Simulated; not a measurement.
## Point defect: Se on an O site in Ta2O5

These are results of DFT PBEsol, scalar-relativistic, plane waves, PAW, not measurements. (420 eV cutoff, 2×2×2 k-mesh, Gaussian smearing of 0.01 eV, no spin polarisation)

Host crystal, relaxed:

```
Ta O
1.0
     3.83938    0.00000   -0.02739
     0.00000    3.85982    0.00000
    -1.86453    0.00000    6.51732
Ta O
2 5
Direct
  0.64637 0.00000 0.79215
  0.35363 0.00000 0.20785
  0.65055 0.50000 0.79907
  0.34945 0.50000 0.20093
  0.18550 0.00000 0.87029
  0.81450 0.00000 0.12971
  0.50000 0.00000 0.50000
```

Supercell of 28 atoms, rows in host cell vectors: 2 0 0; 0 2 0; 0 -1 1. Atoms relax at the host's cell, keeping the symmetry that the supercell leaves at the site. The cell is small, so energies carry finite-size errors of tenths of an eV. The host's Kohn–Sham gap is 2.16 eV. Atoms are taken from and returned to the elements' standard states.

Spin-orbit coupling is left out, which matters for the bands and energies of heavy elements.

Defect: Se on an O site at (0.651, 0.500, 0.799) of the host cell.

**Question.** What is the formation energy of the neutral defect?

**Answer.** 5.07 eV.

**Question.** Does the neutral defect carry a moment, and how do its surroundings relax?

**Answer.** The neutral run had no spin polarisation, so a moment wasn't tested. The nearest neighbours before are 2 Ta at 1.93 Å; after relaxation the atoms near the site are 2 Ta at 2.45 Å, 2 O at 2.79 Å, 2 O at 2.83 Å, 1 O at 2.99 Å; the largest move is 1.38 Å.

Cost: 5 of the runs behind this took 4.1 s to 3.6 min of wall time each (median 6.6 s), on 1 to 4 threads of Arm Neoverse V1 (where recorded). Of these: PBEsol single point, 8.7 s on 4 threads; PBEsol relaxation, 3.6 min on 4 threads. The times give a sense of scale, and aren't a controlled comparison. Some machines were shared, and the program was a development build.
